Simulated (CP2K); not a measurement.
The system is ZrO2.

```
CELL_PARAMETERS angstrom
5.14870 0.00000 0.00000
0.00000 5.20230 0.00000
-0.84776 0.00000 5.25516
ATOMIC_POSITIONS crystal
Zr 0.27620 0.46030 0.70900
Zr 0.72380 0.96030 0.79100
Zr 0.72380 0.53970 0.29100
Zr 0.27620 0.03970 0.20900
O 0.06940 0.16850 0.84630
O 0.93060 0.66850 0.65370
O 0.93060 0.83150 0.15370
O 0.06940 0.33150 0.34630
O 0.44900 0.74410 0.97920
O 0.55100 0.24410 0.52080
O 0.55100 0.25590 0.02080
O 0.44900 0.75590 0.47920
```

Base run:

| Item | Value |
| --- | --- |
| Program | CP2K 2026.2 |
| Functional | PBE |
| Potentials or basis | POTENTIAL_UZH Zr GTH-PBE-q12, O GTH-PBE-q6; DZVP-MOLOPT-PBE-GTH basis |
| Density cutoff | 11565 eV |
| k mesh | 4 × 4 × 4 |
| Occupations | fermi-dirac, width 0.05 eV |
| Spin | no spin polarisation |

Its results: band gap on the k mesh 3.65 eV, indirect (least direct gap 3.72 eV); pressure 7.2 GPa; largest force 0.165 eV/Å.

**Question.** The run is repeated on the same cell with these changes: functional from PBE to TASK. What comes out?

**Answer.** Band gap on the k mesh 4.85 eV, indirect (least direct gap 4.92 eV); pressure 16.3 GPa; largest force 0.193 eV/Å.

TASK gives the wider gap, since meta-GGAs in the generalised Kohn-Sham scheme recover part of the derivative discontinuity.

Caveats: the basis of atomic orbitals isn't converged, which shifts pressures, moduli and gaps; the potentials were made for another functional, which shifts forces and pressure (some runs).

A k mesh can miss the band edges.

Time and hardware: of two timed runs behind this (inputs of 12 atoms), the shorter took 3 min of wall time and the longer 8.8 min, on one thread of Arm Neoverse V2. Launch command: `OMP_NUM_THREADS=1 cp2k.psmp -i zro2_charges.inp -o zro2_charges.out`. The hosts were shared, so the times are rough.
